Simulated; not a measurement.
Crystal: MgSe.

```
Se Mg
1.0
     0.00000    2.72550    2.72550
     2.72550    0.00000    2.72550
     2.72550    2.72550    0.00000
Se Mg
1 1
Direct
  0.50000 0.50000 0.50000
  0.00000 0.00000 0.00000
```

Base run:

- Program: an electronic-structure code
- Functional: r2SCAN
- Potentials or basis: all-electron LAPW, scalar-relativistic
- Cutoff: 192 eV
- Density cutoff: 767 eV
- Basis error allowed: 0.001 eV/atom
- k mesh: 8 × 8 × 8
- Occupations: fermi-dirac, width 0.05 eV
- Spin: no spin polarisation

Its results: band gap on the k mesh 2.50 eV, indirect (least direct gap 3.53 eV); pressure 0.8 GPa.

Question: After a change of settings the same cell gave: band gap on the k mesh 1.77 eV, indirect (least direct gap 2.50 eV); pressure -0.1 GPa. Which change was it?
A. functional from r2SCAN to PBEsol; occupations from fermi-dirac, width 0.05 eV to gaussian, width 0.02 eV
B. functional from r2SCAN to LDA
C. functional from r2SCAN to PBE; occupations from fermi-dirac, width 0.05 eV to gaussian, width 0.1 eV

Answer: A.

Not every run made on this cell is shown here.

Wall time of the runs with 2 atoms in the input: LDA band structure, 2.1 s; r2SCAN band structure, 2.7 s; PBE single point, 3.7 s; PBEsol single point, 3.7 s. They ran on one thread of AMD EPYC 9R45 (Zen 5) or Arm Neoverse V2. This isn't a like-for-like benchmark. The hosts were shared with other jobs. The program was a development build.
